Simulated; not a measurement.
LiSbWO6: field gradients at two levels of theory

Cell: a computed structure from the Materials Project (it need not be an observed phase).

Space group Imma (No. 74); a = 7.2087, b = 7.4259, c = 10.3456 Å.

| site | Wyckoff | site symmetry | x | y | z |
| --- | --- | --- | --- | --- | --- |
| Li | 4b | 2/m.. | 0.0000 | 0.0000 | 0.5000 |
| Sb | 4d | .2/m. | 0.2500 | 0.2500 | 0.7500 |
| W | 4a | 2/m.. | 0.0000 | 0.5000 | 0.0000 |
| O7 | 16j | 1 | 0.1941 | 0.4437 | 0.8777 |
| O8 | 4e | mm2 | 0.0000 | 0.2500 | 0.6656 |
| O15 | 4e | mm2 | 0.5000 | 0.2500 | 0.4451 |

One atom of each set is listed; the run and its k-mesh use a cell of 18 atoms with edges of 7.32, 7.32, 7.32 Å.

First run. The numbers come from a DFT calculation (PBE, plane waves and PAW, scalar-relativistic, 420 eV cutoff, Γ-centred 5×5×5 k-points, Fermi–Dirac smearing 0.02 eV).

```csv
site,V_zz (10²¹ V/m²),η
Li,0.22,0.31
Sb,-2.06,0.94
W,8.13,0.71
O7,8.03,0.20
O8,-10.05,0.82
O15,3.28,0.37
```

Second run. The same atoms and settings, except that the functional is r2SCAN and the cutoff is 500 eV.

Question: What does the second run give?

Answer: 

```tsv
site	V_zz	η	change of V_zz
Li	0.21	0.30	-0.01
Sb	-2.26	0.83	-0.20
W	8.42	0.56	+0.29
O7	8.08	0.23	+0.05
O8	-10.17	0.81	-0.12
O15	3.60	0.36	+0.32
```

The largest change of V_zz is on O15, from 3.28 to 3.60. The whole tensor moves most on W, by 0.67 along its most changed direction. In per cent, |V_zz| changes by +10 on Sb, +4 on W, +1 to +10 on O (all sites that start above 0.5).

Without spin–orbit coupling the gradients at and beside W can be off by some per cent, at some sites by more. With these PAW files V_zz is typically within 2 to 3 % of all-electron values, but misses above 10 % occur on Li, Sb.
For the first run: The largest force is 0.6 eV/Å, so the atoms aren't at the calculated equilibrium and relaxing them would move these values.
For the second run: At this cell the r2SCAN pressure is -7 GPa, so with r2SCAN the cell would shrink if it were relaxed. The entry's cell may itself be off. The largest force is 0.8 eV/Å, so the atoms aren't at the calculated equilibrium and relaxing them would move these values.

Timing: of two timed runs behind this (inputs of 18 atoms), the shorter took 55 s of wall time and the longer 1.9 min, on one thread of Arm Neoverse V2. Launch command: `dft run input.yaml --threads 1 --pin off --max-ram 2560MiB --backend cpu --events-out ev --progress --plain --runs-dir out`. The hosts were shared, and the program was a development build.
